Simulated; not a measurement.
LaRuSi

**What was measured.** A cell as deposited of tetragonal LaRuSi (space group P4/nmm), temperature not stated, from the Crystallography Open Database (1993), has a, c = 4.211, 7.078 Å and 20.92 Å³/atom.

Method: PBE, scalar-relativistic; no spin polarisation; PAW, 420 eV, Γ-centred 8×8×4 mesh, 0.05 eV Gaussian smearing. The datasets are the program's generated set soft_2.

```
La Si Ru
1.0
     4.25306    0.00000    0.00000
     0.00000    4.25306    0.00000
     0.00000    0.00000    7.18102
La Si Ru
2 2 2
Direct
  0.50000 0.00000 0.68393
  0.00000 0.50000 0.31607
  0.50000 0.00000 0.16540
  0.00000 0.50000 0.83460
  0.00000 0.00000 0.00000
  0.50000 0.50000 0.00000
```

The chain of runs began from a cell as deposited in COD, expanded in volume.

The geometry was relaxed with PBE and stays fixed; the gap of the first row includes a band path, the others are on their meshes. A negative pressure means that the level wants a smaller cell.

| level | k-mesh | gap (eV) | P (GPa) | f electrons (Löwdin) | rough cost (core-min) |
| --- | --- | --- | --- | --- | --- |
| PBE | 8×8×4 | metal | 0.0 | 0.20 | – |
| LDA | 8×8×4 | metal | -6.5 | 0.21 | 0.3 |
| r²SCAN | 8×8×4, 500 eV | metal | -1.2 | 0.18 | 0.9 |
| PBE with spin–orbit coupling | 8×8×4 | metal | 0.0 | 0.20 | 5 |

(1) What do the gap and the pressure become under PBEsol (8×8×4)?

Answer:

(1) Gap zero (metallic), pressure -4.0 GPa; cost about 19 core-seconds.

**Why the levels differ.**

The pressures rise from LDA over PBEsol to PBE. The gradient terms favour an uneven density and so weaken the binding; PBEsol's are smaller than PBE's, and LDA has none.

**Against experiment.** PBE gives 4.253, 7.181 Å and 21.65 Å³/atom, +3.5 % in volume (+1.2 % in length) from the database's cell. PBE usually overestimates volumes by a few per cent.

Pressures are a third of the stress tensor's trace; costs are rough, on shared cores (Arm Neoverse V1).
